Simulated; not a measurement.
Crystal: NbAl3.

```
CELL_PARAMETERS angstrom
-1.91698 1.91698 4.29245
1.91698 -1.91698 4.29245
1.91698 1.91698 -4.29245
ATOMIC_POSITIONS crystal
Nb 0.00000 0.00000 0.00000
Al 0.25000 0.75000 0.50000
Al 0.75000 0.25000 0.50000
Al 0.50000 0.50000 0.00000
```

The cell comes from a database or a generator and needn't be the stable form of this composition.

Base run:

| Property | Result |
| --- | --- |
| Program | unnamed code |
| Functional | PBEsol |
| Potentials or basis | all-electron LAPW, non-relativistic |
| Cutoff | 190 eV |
| Density cutoff | 762 eV |
| Basis error allowed | 0.002 eV/atom |
| k mesh | 10 × 10 × 10 |
| Occupations | fermi-dirac, width 0.05 eV |
| Spin | no spin polarisation |

Its results: pressure -0.6 GPa.

Problem. After a change of settings the same cell gave: pressure -1.0 GPa. Which change was it?
A. potentials or basis from all-electron LAPW, non-relativistic to all-electron PAW datasets made for the crystal
B. functional from PBEsol to r2SCAN; potentials or basis from all-electron LAPW, non-relativistic to all-electron LAPW, scalar-relativistic
C. functional from PBEsol to LDA; potentials or basis from all-electron LAPW, non-relativistic to all-electron LAPW, scalar-relativistic

Solution. A.

Caveats: relativity is left out, which matters for the heavier elements (some runs).

Not every run made on this cell is shown here.

Wall time of the runs with 4 atoms in the input: LDA band structure, 26 s; PBEsol band structure (4 runs), 15 to 28 s each; r2SCAN band structure, 29 s. They ran on 2 threads of Arm Neoverse V1. Launch command: `dft run input.yaml --threads 2 --pin off --max-ram 8192MiB --backend cpu --events-out ev --progress --plain --runs-dir out`. This isn't a like-for-like benchmark. The hosts were shared, and the program was a development build.
